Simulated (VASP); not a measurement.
Te2Pd:

```
Te Pd
1.0
     4.03650    0.00000    0.00000
    -2.01825    3.49571    0.00000
     0.00000    0.00000    5.12620
Te Pd
2 1
Cartesian
  0.0000 2.3305 1.2815
  2.0183 1.1652 3.8446
  0.0000 0.0000 0.0000
```

```yaml
Program: VASP 6.6.1
Task: relaxation of cell and atoms
Functional: PBEsol
Dispersion: D3(BJ)
Potentials_or_basis: VASP PAW PBE potentials, release 64 (Te, Pd)
Cutoff: 520 eV
k_mesh: 6 × 6 × 4
Occupations: gaussian, width 0.1 eV
Spin: no spin polarisation
```

At the start: pressure -1.1 GPa; volume 24.11 Å³/atom.

Problem. Where does the relaxation end?

Solution. Over 23 steps the energy falls by 34.6 meV/atom and the volume is 22.81 Å³/atom (-5.4 %); space group P-3m1 (No. 164, to 0.05 Å).

Step by step:
| step | energy change (eV) | largest force (eV/Å) | pressure (GPa) | volume (Å³) |
| --- | --- | --- | --- | --- |
| 1 | 0.0000 | 0.7425 | -1.10 | 72.33 |
| 2 | -0.0555 | 0.5715 | -0.23 | 70.61 |
| 3 | -0.0930 | 0.2553 | 2.06 | 67.59 |
| 4 | -0.0844 | 0.3271 | -2.57 | 69.65 |
| 5 | -0.1037 | 0.0062 | -0.04 | 68.45 |
| 6 | -0.1037 | 0.0012 | 0.01 | 68.43 |
| 7 | -0.1039 | 0.0016 | 0.01 | 68.42 |
| 8 | -0.1039 | 0.0073 | 0.03 | 68.41 |
| 9 | -0.1039 | 0.0060 | 0.02 | 68.41 |
| 10 | -0.1039 | 0.0008 | -0.03 | 68.44 |
| 11 | -0.1039 | 0.0033 | 0.00 | 68.42 |
| 12 | -0.1039 | 0.0025 | -0.01 | 68.43 |
| 13 | -0.1039 | 0.0020 | -0.01 | 68.43 |
| 14 | -0.1039 | 0.0023 | -0.01 | 68.43 |
| 15 | -0.1039 | 0.0020 | -0.02 | 68.43 |
| 16 | -0.1039 | 0.0045 | 0.04 | 68.39 |
| 17 | -0.1039 | 0.0032 | 0.01 | 68.41 |
| 18 | -0.1039 | 0.0029 | 0.01 | 68.42 |
| 19 | -0.1039 | 0.0027 | -0.01 | 68.42 |
| 20 | -0.1039 | 0.0029 | 0.01 | 68.42 |
| 21 | -0.1039 | 0.0027 | -0.01 | 68.42 |
| 22 | -0.1039 | 0.0028 | 0.00 | 68.42 |
| 23 | -0.1039 | 0.0014 | -0.01 | 68.42 |

Final structure:
```yaml
crystal:
  lattice:
    - [3.99205, 0.00000, 0.00000]
    - [-1.99602, 3.45721, 0.00000]
    - [0.00000, 0.00000, 4.95726]
  atoms:
    - { symbol: Te, position: [0.33333, 0.66667, 0.27308] }
    - { symbol: Te, position: [0.66667, 0.33333, 0.72692] }
    - { symbol: Pd, position: [0.00000, 0.00000, 0.00000] }
```

Caveat: the PAW data sets were made with another functional, which shifts forces and pressure a little; pairwise dispersion overbinds metals, which lowers pressure and volume.

The PBEsol+D3(BJ) cell relaxation behind this (3 atoms in its input) took 4 min of wall time on one MPI rank of Intel Xeon Platinum 8375C (Ice Lake). Launch command: `mpirun -np 1 vasp_std > vasp.out`. The host was shared with other jobs.
